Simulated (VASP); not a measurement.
# HgSe (F-43m) in VASP: further runs

The runs below take HgSe through single point, with PBE.

All numbers are computed with VASP 6.6.1; they aren't measurements. Logs are shortened: lines on timing, memory, paths and dates and some standing lists are left out, and cuts for length are marked.

## (1) The crystal as given

It takes space group F-43m (No. 216, cubic). Conventional cell: a = 6.078 Å, b = 6.078 Å, c = 6.078 Å, α = 90.00°, β = 90.00°, γ = 90.00°. Hg (site symmetry -43m) has 4 Se at 2.63 Å as nearest neighbours. Se (site symmetry -43m) has 4 Hg at 2.63 Å as nearest neighbours.

## (2) Single point, PBE

File INCAR:

```
SYSTEM = HgSe
PREC = Accurate ; ENCUT = 520
EDIFF = 1E-6 ; ISMEAR = 0
SIGMA = 0.012 ; LREAL = .FALSE.
LASPH = .TRUE. ; NELM = 100
ALGO = Normal ; ISIF = 2
LWAVE = .FALSE. ; LCHARG = .FALSE.
GGA = PE ; NBANDS = 16
```

File KPOINTS:

```
regular mesh
0
G
  8 8 8
  0 0 0
```

File POSCAR:

```
HgSe
1.0
    0.0000000000      3.0390000000      3.0390000000
    3.0390000000      0.0000000000      3.0390000000
    3.0390000000      3.0390000000      0.0000000000
Hg Se
1 1
Direct
    0.0000000000      0.0000000000      0.0000000000
    0.7500000000      0.7500000000      0.7500000000
```

Potentials or basis: VASP PAW PBE potentials, release 64 (Hg, Se).

The run is started by

```bash
$ cat potpaw_PBE.64/Hg/POTCAR potpaw_PBE.64/Se/POTCAR > POTCAR
$ mpirun -np 1 vasp_std > vasp.out
```

OUTCAR:

```text
SYSTEM = HgSe
   PREC = Accurate
   ENCUT = 520
   EDIFF = 1E-6
   ISMEAR = 0
   LREAL = .FALSE.
   LASPH = .TRUE.
   NELM = 100
   ISIF = 2
   GGA = PE

 ion  position               nearest neighbor table
   1  0.000  0.000  0.000-   2 2.63   2 2.63   2 2.63   2 2.63
   2  0.750  0.750  0.750-   1 2.63   1 2.63   1 2.63   1 2.63

  LATTYP: Found a face centered cubic cell.
 ALAT       =     6.0780000000

  Lattice vectors:

 A1 = (   0.0000000000,   3.0390000000,   3.0390000000)
 A2 = (   3.0390000000,   0.0000000000,   3.0390000000)
 A3 = (   3.0390000000,   3.0390000000,   0.0000000000)

Analysis of symmetry for initial positions (statically):
=====================================================================
 Subroutine PRICEL returns:
 Original cell was already a primitive cell.

 Routine SETGRP: Setting up the symmetry group for a
 face centered cubic supercell.

 Subroutine GETGRP returns: Found 24 space group operations
 (whereof 24 operations were pure point group operations)
 out of a pool of 48 trial point group operations.

The static configuration has the point symmetry T_d .

Analysis of symmetry for dynamics (positions and initial velocities):
=====================================================================
 Subroutine PRICEL returns:
 Original cell was already a primitive cell.

 Routine SETGRP: Setting up the symmetry group for a
 face centered cubic supercell.

 Subroutine GETGRP returns: Found 24 space group operations
 (whereof 24 operations were pure point group operations)
 out of a pool of 48 trial point group operations.

The dynamic configuration has the point symmetry T_d .

 Subroutine INISYM returns: Found 24 space group operations
 (whereof 24 operations are pure point group operations),
 and found     1 'primitive' translations

----------------------------------------------------------------------------------------

                                     Primitive cell

  volume of cell :      56.1335

  direct lattice vectors                    reciprocal lattice vectors
     0.000000000  3.039000000  3.039000000    -0.164527805  0.164527805  0.164527805
     3.039000000  0.000000000  3.039000000     0.164527805 -0.164527805  0.164527805
     3.039000000  3.039000000  0.000000000     0.164527805  0.164527805 -0.164527805

  length of vectors
     4.297795016  4.297795016  4.297795016     0.284970518  0.284970518  0.284970518

  position of ions in fractional coordinates (direct lattice)
     0.000000000  0.000000000  0.000000000
     0.750000000  0.750000000  0.750000000

  ion indices of the primitive-cell ions
   primitive index   ion index
                 1           1
                 2           2

----------------------------------------------------------------------------------------

 KPOINTS: regular mesh

Automatic generation of k-mesh.
 Grid dimensions read from file:
 generate k-points for:    8    8    8

 Generating k-lattice:

  Cartesian coordinates                     Fractional coordinates (reciprocal lattice)
    -0.020565976  0.020565976  0.020565976     0.125000000  0.000000000  0.000000000
     0.020565976 -0.020565976  0.020565976     0.000000000  0.125000000  0.000000000
     0.020565976  0.020565976 -0.020565976     0.000000000  0.000000000  0.125000000

  Length of vectors
     0.035621315  0.035621315  0.035621315

  Shift w.r.t. Gamma in fractional coordinates (k-lattice)
     0.000000000  0.000000000  0.000000000

 Subroutine IBZKPT returns following result:
 ===========================================

 Found     29 irreducible k-points:

 Following reciprocal coordinates:
            Coordinates               Weight
  0.000000  0.000000  0.000000      1.000000
  0.125000  0.000000  0.000000      8.000000
  0.250000  0.000000  0.000000      8.000000
  0.375000  0.000000  0.000000      8.000000
  0.500000  0.000000  0.000000      4.000000
  0.125000  0.125000  0.000000      6.000000
[... 16 lines left out ...]
  0.500000  0.250000  0.125000     48.000000
 -0.375000  0.250000  0.125000     24.000000
 [... further k-points ...]
   k-points           NKPTS =     29   k-points in BZ     NKDIM =     29   number of bands    NBANDS=     16
   number of dos      NEDOS =    301   number of ions     NIONS =      2
   total plane-waves  NPLWV =  32768
   dimension x,y,z NGX =    32 NGY =   32 NGZ =   32
   dimension x,y,z NGXF=    64 NGYF=   64 NGZF=   64
   ions per type =               1   1
   NGX,Y,Z   is equivalent  to a cutoff of  12.38, 12.38, 12.38 a.u.
   NGXF,Y,Z  is equivalent  to a cutoff of  24.76, 24.76, 24.76 a.u.
 SYSTEM =  HgSe
   PREC   = accura    normal or accurate (medium, high low for compatibility)
   ISTART =      0    job   : 0-new  1-cont  2-samecut
   ICHARG =      2    charge: 1-file 2-atom 10-const
   ISPIN  =      1    spin polarized calculation?
   LNONCOLLINEAR =      F non collinear calculations
   LSORBIT =      F    spin-orbit coupling
   LASPH  =      T    aspherical Exc in radial PAW
   ENCUT  =  520.0 eV  38.22 Ry    6.18 a.u.   7.99  7.99  7.99*2*pi/ulx,y,z
   NELM   =    100;   NELMIN=  2; NELMDL= -5     # of ELM steps
   EDIFF  = 0.1E-05   stopping-criterion for ELM
   LREAL  =      F    real-space projection
   EDIFFG = 0.1E-04   stopping-criterion for IOM
   NSW    =      0    number of steps for IOM
   IBRION =     -1    ionic relax: 0-MD 1-quasi-New 2-CG
   NFREE  =      0    steps in history (QN), initial steepest desc. (CG)
   ISIF   =      2    stress and relaxation
   ISYM   =      2    0-nonsym 1-usesym 2-fastsym
   POTIM  = 0.5000    time-step for ionic-motion
   TEBEG  =    0.0;   TEEND  =   0.0 temperature during run
   PSTRESS=    0.0 pullay stress
   NELECT =      18.0000    total number of electrons
   NUPDOWN=      -1.0000    fix difference up-down
   EMIN   =  10.00;   EMAX   =-10.00  energy-range for DOS
   EFERMI =   0.00;   METHOD = LEGACY
   ISMEAR =     0;   SIGMA  =   0.01  broadening in eV -4-tet -1-fermi 0-gaus
   EFERMI_NEDOS =   21; number of points for ismear=-14 and -15
   IALGO  =     38    algorithm
   IMIX   =      4    mixing-type and parameters
     AMIX     =   0.40;   BMIX     =  1.00
     AMIX_MAG =   1.60;   BMIX_MAG =  1.00
  volume/ion in A,a.u.               =      28.07       189.40
  Fermi-wavevector in a.u.,A,eV,Ry     =   1.120534  2.117502 17.083421  1.255596
  Thomas-Fermi vector in A             =   2.257181
   LORBIT       =      0    0 simple, 1 ext, 2 COOP (PROOUT), +10 PAW based schemes
   GGA     = PE    functional components
   LHFCALC =     F    Hartree Fock is set to
   AEXX    =    0.0000 exact exchange contribution
   IVDW    =     0    specifies the selected vdW correction
   LEPSILON=     F    determine dielectric tensor
   LRPA    =     F    only Hartree local field effects (RPA)
 non-spin polarized calculation
 Gauss-broadening in eV      SIGMA  =   0.01
  energy-cutoff  :      520.00
  volume of cell :       56.13
 maximum number of plane-waves:      1540
   NGX = 15   NGY = 15   NGZ = 15

 number of electron      18.0000004 magnetization

 Free energy of the ion-electron system (eV)
  ---------------------------------------------------
  ext. energy  EPLUGINS =         0.00000000
  ---------------------------------------------------
  free energy    TOTEN  =        -4.00846048 eV

  energy without entropy =       -4.00842433  energy(sigma->0) =       -4.00844240

 E-fermi :   1.7739     XC(G=0):  -9.0577

 val. band max:        1.7702942924   @ k =   0.0000   0.0000   0.0000
 cond. band min:       2.3906713543   @ k =   0.1250   0.0000   0.0000
 fundamental gap:      0.6203770620
 Fermi energy:         1.7739491120

 k-point     1 :       0.0000    0.0000    0.0000
  band No.  band energies     occupation
      1     -11.7114      2.00000
      2      -5.4163      2.00000
      3      -5.4163      2.00000
      4      -5.4163      2.00000
      5      -4.6685      2.00000
      6      -4.6685      2.00000
[... 8 lines left out ...]
     15      13.0876      0.00000
     16      13.0876      0.00000

 k-point     2 :       0.1250    0.0000    0.0000
  band No.  band energies     occupation
      1     -11.6447      2.00000
      2      -5.3878      2.00000
      3      -5.3856      2.00000
      4      -5.3856      2.00000
      5      -4.6709      2.00000
      6      -4.6709      2.00000
[... 8 lines left out ...]
     15      12.2283      0.00000
     16      12.2283      0.00000

 k-point     3 :       0.2500    0.0000    0.0000
  band No.  band energies     occupation
      1     -11.4785      2.00000
      2      -5.3175      2.00000
      3      -5.3175      2.00000
      4      -5.2448      2.00000
      5      -4.6655      2.00000
      6      -4.6655      2.00000
[... 8 lines left out ...]
     15      11.9323      0.00000
     16      11.9323      0.00000

 k-point     4 :       0.3750    0.0000    0.0000
  band No.  band energies     occupation
      1     -11.3052      2.00000
      2      -5.2621      2.00000
      3      -5.2621      2.00000
      4      -4.8636      2.00000
      5      -4.6392      2.00000
      6      -4.6392      2.00000
[... 8 lines left out ...]
     15      12.6588      0.00000
     16      12.6588      0.00000
[... 324 lines left out ...]
 k-point    22 :       0.3750    0.2500    0.1250
  band No.  band energies     occupation
      1     -11.3521      2.00000
      2      -5.3000      2.00000
      3      -5.2081      2.00000
      4      -5.1356      2.00000
      5      -4.6977      2.00000
      6      -4.6103      2.00000
[... 8 lines left out ...]
     15      13.1898      0.00000
     16      13.9190      0.00000

 k-point    23 :       0.5000    0.2500    0.1250
  band No.  band energies     occupation
      1     -11.2114      2.00000
      2      -5.2123      2.00000
      3      -5.1602      2.00000
      4      -4.8833      2.00000
      5      -4.6350      2.00000
      6      -4.5451      2.00000
[... 8 lines left out ...]
     15      13.4632      0.00000
     16      13.9911      0.00000

 k-point    24 :      -0.3750    0.2500    0.1250
  band No.  band energies     occupation
      1     -11.1520      2.00000
      2      -5.1933      2.00000
      3      -5.1356      2.00000
      4      -4.7215      2.00000
      5      -4.6491      2.00000
      6      -4.2757      2.00000
[... 8 lines left out ...]
     15      13.1914      0.00000
     16      14.0479      0.00000

 [... further k-points ...]
[... 5 lines left out ...]
  --------------------------------------------------------------------------------------
  -------------------------------------------------------------------------------------
  Total        1.7596368      1.7596368      1.7596368      0.0000000     -0.0000000      0.0000000
  in kB       50.2240262     50.2240262     50.2240262      0.0000000     -0.0000000      0.0000000
  external PRESSURE =      50.2240262 kB  Pullay stress =       0.0000000 kB

 VOLUME and BASIS-vectors are now :
 -----------------------------------------------------------------------------
  energy-cutoff  :      520.00
  volume of cell :       56.13
      direct lattice vectors                 reciprocal lattice vectors
     0.000000000  3.039000000  3.039000000    -0.164527805  0.164527805  0.164527805
     3.039000000  0.000000000  3.039000000     0.164527805 -0.164527805  0.164527805
     3.039000000  3.039000000  0.000000000     0.164527805  0.164527805 -0.164527805

 POSITION                                       TOTAL-FORCE (eV/Angst)
 -----------------------------------------------------------------------------------
      0.00000      0.00000      0.00000         0.000000      0.000000      0.000000
      4.55850      4.55850      4.55850        -0.000000     -0.000000     -0.000000
 -----------------------------------------------------------------------------------
    total drift:                                0.000000      0.000000      0.000000

  FREE ENERGIE OF THE ION-ELECTRON SYSTEM (eV)
  ---------------------------------------------------
  free  energy   TOTEN  =        -4.0084604815 eV

  energy  without entropy=       -4.0084243263  energy(sigma->0) =       -4.00844240
```

Run time: 8.5 s. Hardware: 1 thread of Intel Xeon 6975P-C (Granite Rapids), shared host; peak memory 0.18 GiB.

What came out:

```yaml
Free_energy: -4.0085 eV
Pressure: 5.0 GPa
Band_gap_on_the_k_mesh: none (metal or under the smearing width)
```

Levels at points of the mesh, in eV from the Fermi level:
```csv
k point,band 6,band 7,band 8,band 9,band 10,band 11,band 12,band 13
"(0.00, 0.00, 0.00)",-6.44,-0.94,0.00,0.00,0.00,5.48,5.48,5.48
"(0.50, 0.00, 0.00)",-6.12,-5.54,-0.98,-0.98,1.11,6.25,6.25,7.02
"(0.50, 0.50, 0.00)",-6.07,-5.11,-2.32,-2.32,2.78,2.99,8.49,9.86
```

[end of part 1 of 2]
